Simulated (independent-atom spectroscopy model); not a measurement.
Peak areas are calculated for a homogeneous solid (computed cross sections, dipole angular factors, TPP-2M paths, tabulated binding energies of the elements, no chemical shifts). The TPP-2M gap parameter is set to 0, which shortens the paths if the solid is an insulator. Listed are full shells bound by more than 14 eV, with kinetic energy above 150 eV and area above 1 % of the strongest (a doublet is listed only if both partners pass the cuts on binding and kinetic energy, and then whole if its stronger partner passes 1 %); Auger lines and the 2s levels of N, O and F are left out, and shallow levels are bands in real solids. Conditions: photon energy 1253.6 eV, 45° between source and analyser; density 2.711 g/cm³.

Question: Which composition gives this spectrum?

| binding energy (eV) | relative intensity |
| --- | --- |
| 18.3 | 10.6 |
| 34.8 | 6.6 |
| 72.6 | 17.0 |
| 117.8 | 17.1 |
| 294.6 | 64.2 |
| 297.3 | 32.9 |
| 378.6 | 40.8 |
| 532.0 | 100.0 |

In this model the signal per atom, relative to the largest, is 1.00 for the peak at 294.6, 0.266 for the peak at 117.8, 0.779 for the peak at 532.0.

A. KAlO₂
B. KAl₁₁O₁₇
C. K₂Al₂O
D. K₃AlO₃

Answer: A. Assignments: 18.3 K 3p, 34.8 K 3s, 72.6 Al 2p, 117.8 Al 2s, 294.6 K 2p3/2, 297.3 K 2p1/2, 378.6 K 2s, 532.0 O 1s. Intensity over signal per atom gives K 64.2/1.00 ≈ 64, Al 17.1/0.266 ≈ 64, O 100.0/0.779 ≈ 130, in the ratio 1 : 1 : 2.
